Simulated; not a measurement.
**Structures of HgTe: which is lowest?**

Plane-wave DFT with scalar-relativistic PAW potentials, cutoff 420 eV, Γ-centred meshes chosen by cell and gap, Gaussian smearing with energies taken to zero width. Every cell was relaxed (cell and atoms) in a run of its own, within the symmetry of its start. Functional: PBEsol.

Relaxed structures (starts from databases or built by putting these elements on another compound's sites):
A. F-43m, 2 atoms in the computed cell, a = 6.511 Å; sites (symmetry × multiplicity) Hg -43m × 4, Te -43m × 4; start: database
B. P3_221, 6 atoms in the computed cell, a = 4.511 Å, c = 10.161 Å; sites (symmetry × multiplicity) Hg .2. × 3, Te .2. × 3; start: database
C. I-4m2, 2 atoms in the computed cell, a = 5.804 Å, c = 3.161 Å; sites (symmetry × multiplicity) Hg -4m2 × 2, Te -4m2 × 2; start: database
D. P6_3mc, 4 atoms in the computed cell, a = 4.596 Å, c = 7.542 Å; sites (symmetry × multiplicity) Hg 3m. × 2, Te 3m. × 2; start: built
E. Fm-3m, 2 atoms in the computed cell, a = 6.006 Å; sites (symmetry × multiplicity) Hg m-3m × 4, Te m-3m × 4; start: database

Q: Rank them by energy. Could pressure change the order?

A:
| structure | group | E − E(lowest) (meV/atom) | V (Å³/atom) | gap on mesh (eV) |
| --- | --- | --- | --- | --- |
| A | F-43m | 0.0 | 34.51 | 0.00 |
| D | P6_3mc | 8.5 | 34.50 | 0.00 |
| B | P3_221 | 38 | 29.85 | 0.35 |
| E | Fm-3m | 85 | 27.09 | 0.00 |
| C | I-4m2 | 121 | 26.62 | 0.00 |

A is lowest, 9 meV/atom under D. B is denser by 4.66 Å³/atom, so pressure favours it: ΔE/ΔV, with ΔE in eV and 1 eV/Å³ = 160.2 GPa, gives about 1.3 GPa for equal enthalpy if both cells were rigid, a rough figure since the two compress differently. Other structures may lie lower than all of these, and vibrations aren't counted.

Spin-orbit coupling is left out, which matters for the bands of heavy elements.

Run times: 5 timed runs behind this (PBEsol cell relaxation; inputs of 2 to 6 atoms) took 18 s to 3.7 min of wall time each (median 81 s), on one thread of various Arm Neoverse and Intel Xeon processors. Launch command: `dft run input.yaml --threads 1 --pin off --max-ram 2560MiB --backend cpu --events-out ev --progress --plain --runs-dir out`. The hosts were shared, and the program was a development build.
